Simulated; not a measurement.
All numbers below come from an electronic-structure code, DFT PBE, scalar-relativistic, plane waves, PAW. All cells share a 420 eV cutoff and Γ-centred k meshes spaced at most about 0.3 Å⁻¹ (about 0.25 or finer for metals, 2π included). Spin is collinear.

Temperature and zero-point effects are left out.

Two forms of AlFe were relaxed alike.

A. (parallel moments up to 2.1 μB)

```
Al Fe
1.0
     2.70538    0.00000    0.00000
    -1.35269    2.34293    0.00000
     0.00000    0.00000    4.06093
Al Fe
1 1
Direct
  0.66667 0.33333 0.00000
  0.00000 0.00000 0.50000
```

B. (parallel moments up to 0.7 μB)

```
Al Fe
1.0
     2.87454    0.00000    0.00000
     0.00000    2.87454    0.00000
     0.00000    0.00000    2.87454
Al Fe
1 1
Direct
  0.00000 0.00000 0.00000
  0.50000 0.50000 0.50000
```

Problem. Which is lower in energy, and by how much?

Solution. B is lower, by 119 meV/atom. A has Al and Fe ordered on hcp sites, space group P-6m2 (No. 187), 12.9 Å³/atom and no gap on its mesh; B has the caesium chloride type, space group Pm-3m (No. 221), 11.9 Å³/atom and no gap. Counting all near atoms (those within 1.25 times the shortest distance at each site; a plus sign parts nearer from farther groups), A has Al 12, Fe 12 and B has Al 8+6, Fe 8+6. The denser one is the lower, and pressure would at first widen the difference. Origin: A, invented; B, reached from a cell as deposited in COD, among other starts. Checks on B: no imaginary mode at Γ (other wave vectors untested).

Another magnetic order may lie lower. Cells relaxed within their symmetry can be saddle points.
